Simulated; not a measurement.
**Equation of state of LiPt**

```yaml
crystal:
  lattice:
    - [2.72800, 0.00000, 0.00000]
    - [-1.36400, 2.36252, 0.00000]
    - [0.00000, 0.00000, 4.22600]
  atoms:
    - { symbol: Li, position: [0.00000, 0.00000, 0.50000] }
    - { symbol: Pt, position: [0.66667, 0.33333, 0.00000] }
```

The cell is COD entry 1523302, as deposited and not checked against the literature; nothing was relaxed.

Spin polarisation is left out, and whether a magnetic state lies lower isn't shown here.

No spin–orbit coupling, which matters for the heavy atoms here.

Methods: DFT, PBEsol, all-electron LAPW, scalar-relativistic; DFT, PBEsol, PAW with the program's default frozen-core files, scalar-relativistic.

For LAPW: a Γ-centred 17×17×10 k mesh, Fermi–Dirac smearing of 0.03 eV, basis error target 0.5 meV/atom, no spin polarisation. PAW takes a cutoff of 420 eV at this cell (files made with PBE, cores remade for this functional). The runs share mesh, smearing and spin set-up. Plane-wave (PAW) pressures include the program's estimate of the Pulay term.

The cell above is scaled evenly, with fractional coordinates and shape held.

| V/V(cell) | V (Å³/atom) | P, LAPW (GPa) | P, PAW (GPa) | free energy over the lowest listed, PAW (meV/atom) |
| --- | --- | --- | --- | --- |
| 0.9400 | 12.801 | ? | ? | ? |
| 0.9600 | 13.073 | 4.21 | 4.24 | 4.9 |
| 0.9800 | 13.346 | 1.11 | 1.14 | 0.4 |
| 0.9900 | 13.482 | -0.30 | -0.27 | 0.0 |
| 1.0000 | 13.618 | -1.63 | -1.60 | 0.8 |
| 1.0100 | 13.754 | -2.88 | -2.85 | 2.7 |
| 1.0200 | 13.891 | -4.05 | -4.02 | 5.6 |
| 1.0400 | 14.163 | -6.19 | -6.16 | 14.3 |
| 1.0600 | 14.435 | -8.08 | -8.05 | 26.4 |

Problem. Fill in the row V/V(cell) = 0.9400.

Solution. P, LAPW (GPa) = 7.72, P, PAW (GPa) = 7.75, free energy over the lowest listed, PAW (meV/atom) = 15.0.

Problem. What do Birch–Murnaghan fits to the pressures give?

Solution. LAPW: V0 = 13.45 Å³/atom, B0 = 137 GPa, B0′ = 5.1; PAW: V0 = 13.46 Å³/atom, B0 = 137 GPa, B0′ = 5.1.

PAW's V0 lies 0.02 % from the all-electron value and its B0 -0.1 %. With shape and internal coordinates held, B0 is an upper bound to the relaxed modulus.

Time and hardware: 18 timed runs behind this (inputs of 2 atoms) took 7.5 s to 1.8 min of wall time each (median 52 s), on one thread of various Arm Neoverse and Intel Xeon processors. Launch command: `dft run input.yaml --threads 1 --pin off --max-ram 3072MiB --backend cpu --events-out ev --progress --plain --runs-dir out`. The hosts were shared, so the times are rough. The program was a development build.
